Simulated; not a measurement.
The system is BaBrF.

```
Ba Br F
1.0
     4.50800    0.00000    0.00000
     0.00000    4.50800    0.00000
     0.00000    0.00000    7.44100
Ba Br F
2 2 2
Cartesian
  0.0000 2.2540 6.0190
  2.2540 0.0000 1.4220
  0.0000 2.2540 2.6066
  2.2540 0.0000 4.8344
  2.2540 2.2540 0.0000
  0.0000 0.0000 0.0000
```

Program: an electronic-structure code. Alike in all runs: task band structure; potentials or basis built-in PAW; no spin polarisation; cell as given; k mesh 6 × 6 × 4; smearing fixed.

Problem. Order these runs on this cell by their pressure, lowest first.
A. level r2SCAN; cutoff (eV) 500; level r2scan
B. level LDA; cutoff (eV) 420; level lda
C. level PBEsol; cutoff (eV) 420; level pbesol

Solution. B (-3.4 GPa), C (-1.3 GPa), A (0.5 GPa).

Caveats: the PAW data sets come from PBE, with cores solved anew for the run's functional, which leaves a small shift of forces and pressure.

Not every run made on this cell is shown here.

Wall-clock times with 6 atoms in the input: LDA band structure, 3.4 s; PBEsol band structure, 3.5 s; r2SCAN band structure, 7.4 s. They ran on 2 threads of AMD EPYC 7R13 (Zen 3). Each time covers all that its run computed. The hosts were shared, and the program was a development build.
